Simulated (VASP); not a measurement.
# NaH: 2 changes to a working input (forces in the RPA)

NaH, P1 (no. 1), 2 atoms in the cell. PBE, RPA forces; PAW potentials Na_sv_GW, H_GW (PBE set).

This input works:

INCAR.step1:
```
  ISMEAR = 0
  SIGMA = 0.05
  EDIFF = 1E-8
  PREC = Accurate
  LASPH = True
  LREAL = False
  LCHARG = False
  ENCUT = 400
  GGA = PE
  LWAVE = True
  ALGO = Normal
```

INCAR.step2:
```
  ISMEAR = 0
  SIGMA = 0.05
  EDIFF = 1E-8
  PREC = Accurate
  LASPH = True
  LREAL = False
  LCHARG = False
  ENCUT = 400
  GGA = PE
  ALGO = RPAR
  LRPAFORCE = True
  LFOCKSTD = True
  NOMEGA = 10
  ISIF = 0
  PRECFOCK = Normal
  LWAVE = False
  MAXMEM = 3500
```

KPOINTS:
```
Automatic mesh
0
Gamma
  2 2 2
  0 0 0
```

POSCAR:
```
NaH
1.0
    0.0000000000      2.4400000000      2.4400000000
    2.4400000000      0.0000000000      2.4400000000
    2.4400000000      2.4400000000      0.0000000000
Na H
1 1
Direct
   -0.0187210000      0.0228060000      0.0160610000
    0.4668300000      0.5164870000      0.5214060000
```

Commands (each step's output is kept before the next begins):
```
cat potpaw_PBE.64/Na_sv_GW/POTCAR potpaw_PBE.64/H_GW/POTCAR > POTCAR
cp INCAR.step1 INCAR
mpirun -np 4 vasp_std > vasp.out
cp INCAR.step2 INCAR
mpirun -np 4 vasp_std > vasp.out
```

Change A:

```
(all steps)
- EDIFF = 1e-08
+ EDIFF = 0.001
```

Change B:

```
(step 2)
- ISIF = 0
+ ISIF = 2
```

How does each of the changed runs end?

## Answer

- A: The run ends normally, and stays near the working input's results: RPA forces within 0.02 eV/Å.
- B: The run ends normally, and stays near the working input's results: RPA forces within 0.02 eV/Å.

Run times: 4 timed runs behind this (inputs of 2 atoms) needed 2.5 to 67 min of wall time each, on 4 MPI ranks of Intel Xeon Platinum 8488C (Sapphire Rapids). Of these: PBE relaxation, 67 min. The hosts were shared with other jobs, which can slow a run.
